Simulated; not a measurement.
# C (P-1): a series of runs, part 2 of 2

Earlier steps stand in the parts before.

## 3. Relaxation of cell and atoms, PBE, target pressure 2 GPa, at which the enthalpy is minimised (all atoms moved at random, sigma 0.15 Å a component)

File input.yaml:

```yaml
crystal:
  lattice:
    - [1.22802635, 0.70900134, 3.34701084]
    - [-1.22802635, 0.70900134, 3.34701084]
    - [0.0, -1.41800268, 3.34701084]
  atoms:
    - { symbol: C, position: [0.16123947, 0.1359739, 0.23135022] }
    - { symbol: C, position: [0.83876053, 0.8640261, 0.76864978] }
hamiltonian:
  xc: pbe
  pseudopotentials: { kind: paw }
kpoints:
  mp_grid: { grid: [13, 13, 13] }
scf:
  occupations: { method: fermi_dirac, width: 0.05 }
output:
  forces: true
  stress: true
  eigenvalues: true
relax:
  f_tol: 0.01
  max_steps: 40
  cell: { stress_tol: 0.05, p_target: 2.0 }
```

Potentials or basis: built-in PAW.

Launch:

```sh
dft run input.yaml --threads 2 --pin off --max-ram 5632MiB --backend cpu --events-out ev --progress --plain --runs-dir out
```

Wall time 1.8 min (2 threads of Intel Xeon at 2.70GHz, shared host); peak memory 0.54 GiB.

The run converged. Its results:

* Free energy: -501.8734 eV
* Relaxed volume: 9.25 Å³/atom
* Relaxed cell: a = 3.802 Å, b = 3.802 Å, c = 3.802 Å, α = 37.78°, β = 37.78°, γ = 37.78°
* Space group after relaxing (to 0.05 Å): R-3m (No. 166)
* Energy change on relaxing (the enthalpy is what falls): -1018.0 meV/atom
* Ionic steps: 13
* Pressure after relaxing: 2.0 GPa
* Band gap on the k mesh: 0.94 eV, direct

Step by step:
| step | energy change (eV) | largest force (eV/Å) | volume (Å³) |
| --- | --- | --- | --- |
| 1 | 0.0000 | 15.5469 | 17.48 |
| 2 | -1.5825 | 5.8967 | 18.48 |
| 3 | -1.9973 | 1.6400 | 17.83 |
| 4 | -2.0190 | 0.4967 | 18.08 |
| 5 | -2.0296 | 0.0053 | 18.49 |
| 6 | -2.0289 | 0.0015 | 18.32 |
| 7 | -2.0283 | 0.0002 | 18.23 |
| 8 | -2.0322 | 0.0003 | 18.23 |
| 9 | -2.0338 | 0.0004 | 18.38 |
| 10 | -2.0344 | 0.0001 | 18.45 |
| 11 | -2.0353 | 0.0001 | 18.45 |
| 12 | -2.0359 | 0.0002 | 18.51 |
| 13 | -2.0361 | 0.0001 | 18.51 |

Final structure:
```
C
1.0
     1.23087    0.71017    3.52605
    -1.23092    0.71017    3.52607
    -0.00002   -1.42180    3.52637
C
2
Direct
  0.16665 0.16665 0.16665
  0.83335 0.83335 0.83335
```

Levels at points of the mesh, in eV from the valence-band top:
| k point | band 2 | band 3 | band 4 | band 5 | band 6 | band 7 |
| --- | --- | --- | --- | --- | --- | --- |
| (0.00, 0.00, 0.00) | -6.43 | -2.61 | -2.61 | 4.31 | 8.80 | 8.80 |

Caveat: odd divisions of the mesh miss points on the zone boundary, where band edges often lie, so the gap on the mesh can be too wide; the plane-wave basis is chosen anew once the cell has moved, so the energies of steps on either side of that aren't comparable; the pressure holds a Pulay correction of +0.5 GPa for the finite cutoff. Zero-point motion and thermal expansion aren't in these numbers.

## 4. Relaxation of cell and atoms, PBE, target pressure 5 GPa, at which the enthalpy is minimised (all atoms moved at random, sigma 0.15 Å a component)

Edit input.yaml of step 3 so:

```diff
@@ -22,2 +22,2 @@
   max_steps: 40
-  cell: { stress_tol: 0.05, p_target: 2.0 }
+  cell: { stress_tol: 0.05, p_target: 5.0 }
```

Potentials or basis: built-in PAW.

Launch:

```sh
dft run input.yaml --threads 2 --pin off --max-ram 5632MiB --backend cpu --events-out ev --progress --plain --runs-dir out
```

What it wrote:

```text
Warning: RAYON_NUM_THREADS=2 ignored (pool sized by the plan → 2); use --threads N
basis.fft_grid_basis auto: the FFT boxes are laid along the combinations [[1, 0, -1], [0, 1, -1], [0, 0, 1]] of the cell's own vectors, 2.456, 2.456 and 3.635 Å long. The dense box has 18×18×25 points. Along the cell's own vectors, as sized, it would have 25×25×25, 1.93 times as many. basis.fft_grid_basis: typed keeps the cell's own vectors: state it where this run's energies or levels are differenced outside the engine with another run's, or held beside a run that keeps those vectors.
Engine: dft, x86_64-unknown-linux-gnu
Pseudopotentials: kind: paw
Pseudopotential: C, paw, valence charge 4, recommended cutoff 420 eV (normal), C.paw
Functional definition: PBE
  parameter kappa = 0.804
  parameter beta = 0.06672455060314922
  exchange = pbe_x(kappa = kappa, mu = beta*pi^2/3)
  correlation = pbe_c(beta = beta)
Crystal: 2 atoms, lattice volume = 17.485 Å³
Basis set: ecut = 420 eV, 329 PW (Γ), FFT grids on a1−a3, a2−a3, a3, exchange–correlation on 36×36×50 points (8 copies of the dense FFT grid, shifted against one another)
Bands: 8, of which v1, the nominal top of the filled ones, is band 4 counted from 1 (3 counted from 0)
Symmetry: 2 space group operations
Space group: P-1 (ITA 2), of the structure as read, at distance tolerance 2.6e-5 Å
k-points: 1099 of 2197
[... 199 lines left out ...]
  atom   2  C      0.00001132    -0.00002402     0.00019630
  max |Σ_I F_I| component: 0.00e0 eV/Å
--- Stress (GPa, compression-positive) ---
        4.997011      -0.000133      -0.000108
       -0.000133       4.996403      -0.000862
       -0.000108      -0.000862       4.987988
  P = ⅓ Tr σ = 4.9938 GPa (49.938 kbar)
--- Band table (eV; the first three rows and the last of 1099) ---
  k-point 0: bands = ["-12.3993", "0.9060", "4.3846", "4.3846", "11.8575", "15.8496", "15.8497", "18.8295"]
  k-point 1: bands = ["-12.2549", "1.0487", "3.8225", "4.0910", "12.0623", "15.9263", "16.4480", "18.3256"]
  k-point 2: bands = ["-11.8231", "1.4750", "2.3755", "3.3823", "12.6743", "15.9472", "16.9934", "18.0587"]
  k-point 1098: bands = ["-7.4082", "-5.4851", "1.0130", "5.0067", "9.8182", "15.1292", "19.5307", "20.3456"]
--- Relaxed structure (9 steps of the walk, 9 accepted, 3 SCFs on fresh bases) ---
  F+E_penalty+E_count = -501.84337787 eV   max|allowed force component| = 1.963e-4 eV/Å   (the final SCF, on the basis selected at the relaxed cell)
  cell:  # Å, volume = 17.0557 Å³
    - [1.2279885202060303, 0.7092266813909741, 3.265318150994787]
    - [-1.22791542248737, 0.7092264741249176, 3.2652913751709214]
    - [3.636936166068078e-5, -1.4176526531533251, 3.2651351917026394]
  atoms:
    - { symbol: C, position: [0.16661154039020287, 0.16661138624231364, 0.16661155359595103] }
    - { symbol: C, position: [0.8333884596097971, 0.8333886137576867, 0.8333884464040493] }
```

Run time: 80 s. Hardware: 2 threads of Intel Xeon at 2.70GHz, shared host; peak memory 0.55 GiB.

Results:

* Free energy: -501.8434 eV
* Relaxed volume: 8.53 Å³/atom
* Relaxed cell: a = 3.560 Å, b = 3.560 Å, c = 3.560 Å, α = 40.36°, β = 40.36°, γ = 40.36°
* Space group after relaxing (to 0.05 Å): R-3m (No. 166)
* Energy change on relaxing (the enthalpy is what falls): -1003.0 meV/atom
* Ionic steps: 12
* Pressure after relaxing: 5.0 GPa
* Band gap on the k mesh: 0.61 eV, direct

Step by step:
| step | energy change (eV) | largest force (eV/Å) | volume (Å³) |
| --- | --- | --- | --- |
| 1 | 0.0000 | 15.5469 | 17.48 |
| 2 | -1.5862 | 5.8696 | 18.27 |
| 3 | -1.9904 | 1.7065 | 17.50 |
| 4 | -2.0156 | 0.0287 | 17.39 |
| 5 | -2.0126 | 0.0056 | 17.25 |
| 6 | -2.0099 | 0.0167 | 17.14 |
| 7 | -2.0100 | 0.0004 | 17.15 |
| 8 | -2.0089 | 0.0005 | 17.15 |
| 9 | -2.0069 | 0.0001 | 17.07 |
| 10 | -2.0066 | 0.0001 | 17.07 |
| 11 | -2.0061 | 0.0002 | 17.06 |
| 12 | -2.0061 | 0.0002 | 17.06 |

Final structure:
```
CELL_PARAMETERS angstrom
1.22799 0.70923 3.26532
-1.22792 0.70923 3.26529
0.00004 -1.41765 3.26514
ATOMIC_POSITIONS crystal
C 0.16661 0.16661 0.16661
C 0.83339 0.83339 0.83339
```

Caveat: odd divisions of the mesh miss points on the zone boundary, where band edges often lie, so the gap on the mesh can be too wide; the plane-wave basis is chosen anew once the cell has moved, so the energies of steps on either side of that aren't comparable; the pressure holds a Pulay correction of +0.6 GPa for the finite cutoff. A k mesh can miss the band edges.

## 5. The runs side by side

```csv
cell,target pressure (GPa),gap on the mesh (eV),pressure (GPa)
"relaxed from: all atoms moved at random, sigma 0.15 Å a component",-,1.38,0.0
"relaxed to 2 GPa from: all atoms moved at random, sigma 0.15 Å a component",2,0.94,2.0
"relaxed to 5 GPa from: all atoms moved at random, sigma 0.15 Å a component",5,0.61,5.0
```

Alike in all rows: task relaxation of cell and atoms; level PBE; potentials or basis built-in PAW; no spin polarisation; k mesh 13 × 13 × 13; cutoff (eV) 420; smearing fermi-dirac 0.05 eV.

Caveats: odd divisions of the mesh miss points on the zone boundary, where band edges often lie, so the gap on the mesh can be too wide; the plane-wave basis is chosen anew once the cell has moved, so the energies of steps on either side of that aren't comparable; the volume moved by over 15 % (some runs).

Absolute energies hang on the potentials; compare differences alone.
